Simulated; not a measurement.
Here is a calculation.

input.yaml

```yaml
crystal:
  lattice:
    - [3.1059, 0.0, 0.0]
    - [-1.55295, 2.6897883016, 0.0]
    - [0.0, 0.0, 4.9464]
  atoms:
    - { symbol: Ta, position: [0.66556, 0.328732, 0.744553] }
    - { symbol: Ta, position: [0.334957, 0.662222, 0.253511] }
    - { symbol: C, position: [-0.004897, -0.003883, -0.007483] }
hamiltonian:
  xc: pbe
  pseudopotentials: { kind: nc, source: spms }
kpoints:
  mp_grid: { grid: [10, 10, 6] }
scf:
  occupations: { method: gaussian, width: 0.05 }
output:
  forces: true
  stress: true
  write_density: true
  write_potential: true
  elf: true
  volumetric_format: npy
relax:
  f_tol: 0.01
  max_steps: 40
```

Potentials or basis: SPMS NC.

Command:

```console
$ dft run input.yaml --threads 2 --pin off --max-ram 5120MiB --backend cpu --events-out ev --progress --plain --runs-dir out
```

**Question.** Predict the energy gained by relaxing.

**Answer.** 4.2 meV/atom.

**Question.** What does it give for the band gap on the k mesh?

**Answer.** None (metal or under the smearing width).

The path:
```csv
step,energy change (eV),largest force (eV/Å)
1,0.0000,0.6268
2,-0.0102,0.3142
3,-0.0127,0.0308
4,-0.0127,0.0020
```

 The run has no spin-orbit coupling, so splittings on Ta are missing.

Timing: the PBE relaxation behind this (3 atoms in its input) took 52 s of wall time on 2 threads of Intel Xeon 6975P-C (Granite Rapids). The host was shared, so the time is rough. The program was a development build.
